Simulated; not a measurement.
# WO3: field gradients at two levels of theory

Cell: a structure deposited in the COD, ions relaxed with PBE at fixed cell.

```cif
data_WO3
_symmetry_space_group_name_H-M 'P4/ncc:1'
_symmetry_Int_Tables_number 130
_cell_length_a 5.2885
_cell_length_b 5.2885
_cell_length_c 7.8626
_cell_angle_alpha 90.000
_cell_angle_beta 90.000
_cell_angle_gamma 90.000
loop_
_atom_site_label
_atom_site_type_symbol
_atom_site_symmetry_multiplicity
_atom_site_Wyckoff_symbol
_atom_site_fract_x
_atom_site_fract_y
_atom_site_fract_z
W W 4 c 0.5000 0.0000 0.2818
O5 O 8 f 0.2117 0.7883 0.2500
O13 O 4 c 0.5000 0.0000 0.0056
```

One atom of each set is listed.

First run. Computed with an electronic-structure code: DFT, PBE, plane waves and PAW, scalar-relativistic, 420 eV cutoff, Γ-centred 5×5×3 k-points, Fermi–Dirac smearing 0.02 eV.

```json
{"site": "W", "V_zz (10²¹ V/m²)": "15.06", "η": "0.00"}
{"site": "O5", "V_zz (10²¹ V/m²)": "4.62", "η": "0.43"}
{"site": "O13", "V_zz (10²¹ V/m²)": "1.78", "η": "0.00"}
```

Second run. The same atoms and settings, except that the functional is LDA.

Task: What does the second run give?

Result: 

| site | V_zz | η | change of V_zz |
| --- | --- | --- | --- |
| W | 14.90 | 0.00 | -0.16 |
| O5 | 4.26 | 0.48 | -0.36 |
| O13 | 1.46 | 0.00 | -0.32 |

The largest change of V_zz is on O5, from 4.62 to 4.26. In per cent, |V_zz| changes by -1 on W, -18 to -8 on O (all sites that start above 0.5).

Without spin–orbit coupling the gradients at and beside W can be off by some per cent, at some sites by more.
For the second run: At this cell the LDA pressure is -8 GPa, so with LDA the cell would shrink if it were relaxed.

Run times: of two timed runs behind this (inputs of 16 atoms), the shorter took 8 s of wall time and the longer 32 s, on 4 threads of Intel Xeon Platinum 8259CL (Skylake/Cascade Lake). Launch command: `dft run input.yaml --threads 4 --pin off --max-ram 8192MiB --backend cpu --events-out ev --progress --plain --runs-dir out`. The hosts were shared, and the program was a development build.
